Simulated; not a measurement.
# Yb: equation of state with PBE

Crystal: Yb.

```xyz
1
Lattice="0.0000 2.7431 2.7431 2.7431 0.0000 2.7431 2.7431 2.7431 0.0000" Properties=species:S:1:pos:R:3 pbc="T T T"
Yb    0.0000    0.0000    0.0000
```

```
Program             : unnamed code
Task                : equation of state
Functional          : PBE
Potentials or basis : all-electron LAPW, scalar-relativistic
Basis error allowed : 0.0005 eV/atom
k mesh              : 8 × 8 × 8
Occupations         : fermi-dirac, width 0.05 eV
Spin                : collinear spin, ferromagnetic start
Starting moments    : [1.0] μB
```

The equilibrium volume is 35.65 Å³/atom (rough: see the caveat) and the bulk modulus is 19.2 GPa (rough).

Energy against volume, from the lowest point:
| volume (Å³/atom) | energy (meV/atom) |
| --- | --- |
| 38.805 | 0.00 |
| 39.630 | 7.87 |
| 40.456 | 17.09 |
| 41.281 | 27.51 |
| 42.107 | 39.03 |
| 42.933 | 51.51 |
| 43.758 | 64.86 |

All runs of the series together: 53 s on 2 threads of Intel(R) Xeon(R) 6975P-C (Granite Rapids), with other jobs on the host.

Caveat: the minimum lies near or beyond the end of the volumes run; the starting moments weren't kept. The state reached can hang on the start; a lower one may exist.
